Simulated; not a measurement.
SnS (Cmcm)

All numbers below come from DFT PBE+D3(BJ), scalar-relativistic, plane waves, PAW.

Cutoff 420 eV; k points 10×10×10 on the computed 4-atom cell (Γ-centred); Gaussian smearing, width 0.02 eV; no spin polarisation.

The structure is relaxed at this level of theory with its symmetry kept. This form isn't the usual stable structure of the compound, though it has been observed.

Space group Cmcm (No. 63). a = 4.055 Å, b = 11.345 Å, c = 4.061 Å, α = 90.00°, β = 90.00°, γ = 90.00°
```tsv
atom	site	symmetry	x	y	z
Sn	4c	m2m	0.5000	0.6232	0.2500
S	4c	m2m	0.5000	0.8522	0.2500
```

| Quantity | Value |
| --- | --- |
| Space group | Cmcm (No. 63) |
| Volume per atom | 23.35 Å³ |
| Kohn–Sham band gap | 0.16 eV, indirect from (0.292, 0.292, 0.000) to Y |
| Löwdin character of the top 1 eV of the valence band | S 3p 58 %, Sn 5s 25 %, Sn 5p 13 % |
| Löwdin character of the lowest 1 eV of the conduction band | Sn 5p 65 %, S 3p 12 %, S 3s 10 %, Sn 5s 9 % |
| Electron masses at the edge by Cartesian direction of the standard setting (m_e; degenerate bands sorted by energy; no spin-orbit coupling) | x: 1.3; y: 0.074; z: 0.71 |
| Hole masses at the edge by Cartesian direction of the standard setting (m_e; degenerate bands sorted by energy; no spin-orbit coupling) | x: 0.13; y: 0.43; z: 0.047 |
| Bulk modulus | 40 GPa |
| Its pressure derivative | 7.3 |
| Bader charges (e) | Sn (2 in the cell) 0.99, S (2 in the cell) -0.99 |

Run times: 11 of the runs behind this (inputs of 4 atoms) took 20 s to 2.7 min of wall time each (median 2 min), on one thread of Arm Neoverse V1. For example: PBE+D3(BJ) cell relaxation, 61 s; PBE+D3(BJ) single point, 2.1 min; PBE+D3(BJ) fixed-volume relaxation (7 runs), 1.8 to 2.7 min each. Each time covers all that its run computed. The hosts were shared, so the times are rough. The program was a development build.
